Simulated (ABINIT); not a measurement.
The system is InTe.

```
Te In
1.0
     0.00000    3.08000    3.08000
     3.08000    0.00000    3.08000
     3.08000    3.08000    0.00000
Te In
1 1
Direct
  0.50000 0.50000 0.50000
  0.00000 0.00000 0.00000
```

Base run:

- Program: ABINIT 10.8.3 (patched build)
- Functional: PBEsol
- Potentials or basis: JTH PAW PBE v2.0
- Cutoff: 599 eV
- k mesh: 5 × 5 × 5
- Occupations: fermi-dirac, width 0.05 eV
- Spin: no spin polarisation

Its results: band gap on the k mesh none (metal or under the smearing width); pressure -0.2 GPa.

Q: After a change of settings the same cell gave: band gap on the k mesh none (metal or under the smearing width); pressure 2.7 GPa. Which change was it?
A. functional from PBEsol to WC; k mesh from 5 × 5 × 5 to 8 × 8 × 8
B. functional from PBEsol to PBE
C. k mesh from 5 × 5 × 5 to 3 × 3 × 3

A: B.

PBE binds less tightly than PBEsol, so the same cell stands under more pressure.

Caveats: the PAW data sets were made with another functional, which shifts forces and pressure a little (some runs).

Timing: 5 timed runs behind this (inputs of 2 atoms) needed 11 s to 2.1 min of wall time each (median 16 s), on one thread of Arm Neoverse V1. For example: PBE single point, 11 s; PBEsol single point (2 runs), 11 to 16 s each; WC band structure, 84 s. Each time covers all that its run computed. The hosts were shared with other jobs.
